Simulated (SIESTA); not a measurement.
Write the native input for SIESTA 5.4.2 that does the following.

```
Task                : optical spectrum
Functional          : LDA
Potentials or basis : PseudoDojo 0.4 standard (LDA files)
Basis               : TZP (energy shift 0.002 Ry)
Grid cutoff         : 800 Ry
Energy shift        : 0.002 Ry
k mesh              : 8 × 8 × 4
Occupations         : fermi-dirac, width 0.05 eV
Spin                : no spin polarisation
broadening (eV)     : 0.3 eV
window to (eV)      : 30 eV
polarisation        : unpolarized
direction           : 0.0 0.0 1.0
Optical mesh offset : true
```

CuO (Tenorite):

```
Cu O
1.0
     2.34185   -1.71130    0.00000
     2.34185    1.71130    0.00000
    -0.85003    0.00000    5.05787
Cu O
2 2
Direct
  0.50000 0.00000 0.50000
  0.00000 0.50000 0.00000
  0.41840 0.58160 0.75000
  0.58160 0.41840 0.25000
```

These files were run (other wordings do the same):

CuO.fdf

```
SystemName                      Tenorite
SystemLabel                     CuO
NumberOfSpecies                 2
NumberOfAtoms                   4
%block ChemicalSpeciesLabel
  1  29 Cu
  2   8 O
%endblock ChemicalSpeciesLabel

LatticeConstant                 1.0 Ang
%block LatticeVectors
     2.3418500000    -1.7113000000     0.0000000000
     2.3418500000     1.7113000000     0.0000000000
    -0.8500274268     0.0000000000     5.0578693947
%endblock LatticeVectors
AtomicCoordinatesFormat         Fractional
%block AtomicCoordinatesAndAtomicSpecies
     0.5000000000     0.0000000000     0.5000000000  1  Cu
     0.0000000000     0.5000000000     0.0000000000  1  Cu
     0.4184000000     0.5816000000     0.7500000000  2  O
     0.5816000000     0.4184000000     0.2500000000  2  O
%endblock AtomicCoordinatesAndAtomicSpecies

%block kgrid.MonkhorstPack
    8   0   0  0.0
    0   8   0  0.0
    0   0   4  0.0
%endblock kgrid.MonkhorstPack
XC.Functional                   LDA
XC.Authors                      PW92
PAO.BasisSize                   TZP
PAO.EnergyShift                 0.002 Ry
Mesh.Cutoff                     800 Ry
OccupationFunction              FD
ElectronicTemperature           0.05 eV
MaxSCFIterations                120
SCF.MustConverge                false
SCF.Mixer.Method                Pulay
SCF.Mixer.Weight                0.25
SCF.Mixer.History               8
SCF.DM.Tolerance                5.0e-05
SCF.H.Tolerance                 1.0e-03 eV
WriteForces                     true
Charge.Mulliken                 end
OpticalCalculation              true
Optical.Energy.Minimum          0.0 eV
Optical.Energy.Maximum          30 eV
Optical.Broaden                 0.3 eV
%block Optical.Mesh
  8 8 4
%endblock Optical.Mesh
Optical.OffsetMesh              true
Optical.PolarizationType        unpolarized
%block Optical.Vector
  0.0 0.0 1.0
%endblock Optical.Vector
```

Potentials or basis: PseudoDojo 0.4 standard (LDA files), TZP (energy shift 0.002 Ry).

Command:

```console
$ siesta < CuO.fdf > CuO.out 2>&1
```

It gave:

The pressure is -9.1 GPa and the largest force is 0.335 eV/Å. The band gap on the k mesh is none (metal or under the smearing width).

Caveat: the basis holds too few empty states to meet the f-sum rule, so the spectrum is short of weight at high energy; semicore shells carry a single zeta, which can move pressures by several GPa and volumes by a few percent; spectra need much finer meshes, so this one isn't converged; independent-particle spectra lack excitons; the intraband (Drude) part of a metal's response may be missing; the basis of atomic orbitals isn't converged, which shifts pressures, moduli and gaps; the run has no spin polarisation; semilocal functionals often make such compounds metallic where correlation or magnetic order opens a gap, which also shifts bond lengths.

Run time: 77 s on 1 thread of Arm Neoverse V2, with other jobs on the host, peak memory 0.48 GiB.
